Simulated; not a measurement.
# TiMo: the effect of functional

The system is TiMo.

```
CELL_PARAMETERS angstrom
1.61454 -2.39148 0.00000
1.61454 2.39148 0.00000
0.00000 0.00000 4.30666
ATOMIC_POSITIONS crystal
Mo 0.00000 0.00000 0.00000
Ti 0.50000 0.50000 0.50000
```

The cell comes from a database or a generator and needn't be the stable form of this composition.

The cell isn't the ideal one: volume scaled by 1.04.

Alike in all runs:

- Program: an electronic-structure code
- Task: single point
- Potentials or basis: all-electron LAPW, scalar-relativistic
- Basis error allowed: 0.001 eV/atom
- k mesh: 10 × 10 × 6
- Occupations: fermi-dirac, width 0.05 eV
- Spin: no spin polarisation

**Question.** One run gave: pressure -12.5 GPa. Which functional did it use?
A. r2SCAN
B. LDA
C. PBEsol

**Answer.** C.

```csv
functional,cutoff,pressure (GPa)
LDA,255 eV (chosen from the basis error),-17.0
PBEsol,255 eV (chosen from the basis error),-12.5
r2SCAN,256 eV (chosen from the basis error),-8.4
```

Wall time of the runs with 2 atoms in the input: LDA single point, 19 s; PBEsol single point, 19 s; r2SCAN single point, 22 s. They ran on one thread of Intel Xeon Platinum 8488C (Sapphire Rapids). This isn't a like-for-like benchmark. The hosts were shared with other jobs. The program was a development build.
